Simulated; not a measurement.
Does relaxation matter for the field gradients of ZrO₂?

Start: a measured structure from the Crystallography Open Database (COD), atoms as given.

```
Zr O
1.0
     5.05900    0.00000    0.00000
     0.00000    5.20970    0.00000
    -0.74509    0.00000    5.12239
Zr O
4 8
Direct
  0.27530 0.03650 0.21010
  0.72470 0.53650 0.28990
  0.72470 0.96350 0.78990
  0.27530 0.46350 0.71010
  0.08270 0.35850 0.31760
  0.91730 0.85850 0.18240
  0.91730 0.64150 0.68240
  0.08270 0.14150 0.81760
  0.44360 0.75950 0.49030
  0.55640 0.25950 0.00970
  0.55640 0.24050 0.50970
  0.44360 0.74050 0.99030
```

Atom numbers follow the list; atoms alike are taken as one site, whose name carries the number of the first.

All values are calculated (DFT, PBE, plane waves and PAW, scalar-relativistic, 420 eV cutoff, Γ-centred 4×4×4 k-points, Fermi–Dirac smearing 0.02 eV), not measured.

The largest force at the start is 0.33 eV/Å. Relaxing the ions at fixed cell moves them by 0.036 Å at most (atom 7, O) and 0.028 Å rms. End positions:

```
CELL_PARAMETERS angstrom
5.05900 0.00000 0.00000
0.00000 5.20970 0.00000
-0.74509 0.00000 5.12239
ATOMIC_POSITIONS crystal
Zr 0.27676 0.03977 0.21112
Zr 0.72324 0.53977 0.28888
Zr 0.72324 0.96023 0.78888
Zr 0.27676 0.46023 0.71112
O 0.08540 0.36466 0.31661
O 0.91460 0.86466 0.18339
O 0.91460 0.63534 0.68339
O 0.08540 0.13534 0.81661
O 0.44493 0.76057 0.48587
O 0.55507 0.26057 0.01413
O 0.55507 0.23943 0.51413
O 0.44493 0.73943 0.98587
```

```csv
site,atom,moved (Å),first shell before,first shell after,V_zz before (10²¹ V/m²),η before
Zr,1,0.019,7 O at 2.02–2.22 Å,7 O at 2.03–2.21 Å,7.51,0.44
O5,5,0.036,3 Zr at 2.02–2.19 Å,3 Zr at 2.03–2.19 Å,1.61,0.70
O9,9,0.025,4 Zr at 2.13–2.22 Å,4 Zr at 2.12–2.21 Å,-1.29,0.52
```

Question: What are V_zz and η after the relaxation?

Answer: 

```
site  atom  V_zz after  η after  change of V_zz
  Zr     1        7.38     0.33           -0.13
  O5     5        1.54     0.90           -0.07
  O9     9       -1.40     0.58           -0.11
```

The largest change of V_zz is on Zr, from 7.51 to 7.38. In per cent, |V_zz| changes by -2 on Zr, -4 to +9 on O (all sites that start above 0.5). Where |V_zz| stays above 0.1, η moves most on O5, from 0.70 to 0.90.

At this cell the PBE pressure is 11 GPa, so with PBE the cell would grow if it were relaxed. The entry's cell may itself be off. Without spin–orbit coupling (the program notes it for Zr) the gradients can shift by some per cent, and by up to a factor of two, as the program warns.

Of two timed runs behind this (inputs of 12 atoms), the shorter took 19 s of wall time and the longer 43 s, on one thread of Arm Neoverse V2. Launch command: `dft run input.yaml --threads 1 --pin off --max-ram 2560MiB --backend cpu --events-out ev --progress --plain --runs-dir out`. The hosts were shared, so the times are rough. The program was a development build.
